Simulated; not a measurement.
YHSe:

```xyz
3
Lattice="3.8409 0.0000 0.0000 -1.9205 3.3263 0.0000 0.0000 0.0000 3.9155" Properties=species:S:1:pos:R:3 pbc="T T T"
Y     0.0000    0.0000    0.0000
Se    1.9205    1.1088    1.9578
H     0.0000    2.2176    0.0000
```

The cell comes from a database or a generator and needn't be the stable form of this composition.

* Program: an electronic-structure code
* Task: relaxation of cell and atoms
* Functional: PBE
* Dispersion: D3(BJ)-ATM
* Potentials or basis: built-in PAW
* Cutoff: 420 eV (not typed: the program's choice for these potentials)
* k mesh: 8 × 8 × 7
* Occupations: fermi-dirac, width 0.05 eV
* Spin: no spin polarisation

At the start: volume 16.68 Å³/atom.

Where does the relaxation end?

It ends after 5 steps and the volume is 16.18 Å³/atom (-3.0 %); space group P-6m2 (No. 187, to 0.05 Å).

Step by step:
```csv
step,energy change (eV),largest force (eV/Å),volume (Å³)
1,0.0000,0.0000,50.03
2,-0.0123,0.0000,48.62
3,-0.0124,0.0000,48.53
4,-0.0124,0.0000,48.54
5,-0.0120,0.0000,48.54
```

Final structure:
```
CELL_PARAMETERS angstrom
3.80335 0.00000 0.00000
-1.90167 3.29379 0.00000
0.00000 0.00000 3.87439
ATOMIC_POSITIONS crystal
Y 0.00000 0.00000 0.00000
Se 0.66667 0.33333 0.50000
H 0.33333 0.66667 0.00000
```

Caveat: the plane-wave basis is chosen anew once the cell has moved, so the energies of steps on either side of that aren't comparable.

The run behind this (3 atoms in its input) took 12 s (wall time) on 2 threads of Arm Neoverse V2, with a peak memory of 0.36 GiB. The command was `dft run input.yaml --threads 2 --pin off --max-ram 5632MiB --backend cpu --events-out ev --progress --plain --runs-dir out`. The host was shared, so the time is rough. The program was a development build.
